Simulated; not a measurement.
Runs of the program on TiPt. Symmetry: Pm-3m, No. 221, cubic system. The conventional cell has a = 3.192 Å, b = 3.192 Å, c = 3.192 Å, α = 90.00°, β = 90.00°, γ = 90.00°. Pt (site symmetry m-3m) has 8 Ti at 2.76 Å as nearest neighbours. Around Ti (site symmetry m-3m) lie 8 Pt at 2.76 Å.

```tsv
task	level	spin	cell	points for each segment of the path	gap on the mesh (eV)	pressure (GPa)	relaxed volume (Å³/atom)
relaxation of cell and atoms	HSE06	off	relaxed	-	none	0.0	(b)
single point	HSE06	SOC, no magnetisation	as given	-	none	-6.3	-
band structure	HSE06	off	as given	4	none	-6.0	-
relaxation of cell and atoms	PBEsol0	off	relaxed	-	none	0.0	15.41
single point	B3LYP	off	as given	-	none	1.1	-
single point	PBE0	off	as given	-	none	-6.0	-
single point	PBEsol0	off	as given	-	none	-10.8	-
single point	PBE0	SOC, no magnetisation	as given	-	none	(a)	-
```

Alike in all rows: potentials or basis built-in PAW; k mesh 4 × 4 × 4; cutoff (eV) 420; smearing fermi-dirac 0.05 eV; the mesh is coarse, so values aren't converged.

Estimate the missing entries.

(a) -6.4; (b) 15.77.

Caveats: all runs use coarse meshes; the PAW data sets come from PBE, with cores solved anew for the run's functional, which leaves a small shift of forces and pressure; the thresholds are loose for stress (some runs); the plane-wave basis is chosen anew once the cell has moved, so the energies of steps on either side of that aren't comparable (some runs); spin-orbit coupling is left out, which moves the levels of the heavy elements (some runs).

A k mesh can miss the band edges, and rows without SOC leave out spin-orbit coupling on Pt.

A gap of «none» marks a metal or a gap under the smearing width.

Timing: 8 timed runs behind this (inputs of 2 atoms) took 14 to 61 s of wall time each (median 33 s), on 2 threads of various AMD EPYC, Arm Neoverse and Intel Xeon processors, plus one NVIDIA H100 GPU for 6 of the runs. Of these: PBEsol0 single point, 14 s on one NVIDIA H100 GPU, with 2 threads; PBE0 single point with spin-orbit coupling, 61 s on one NVIDIA H100 GPU, with 2 threads. The times give a sense of scale, and aren't a controlled comparison. The hosts were shared, and the program was a development build.
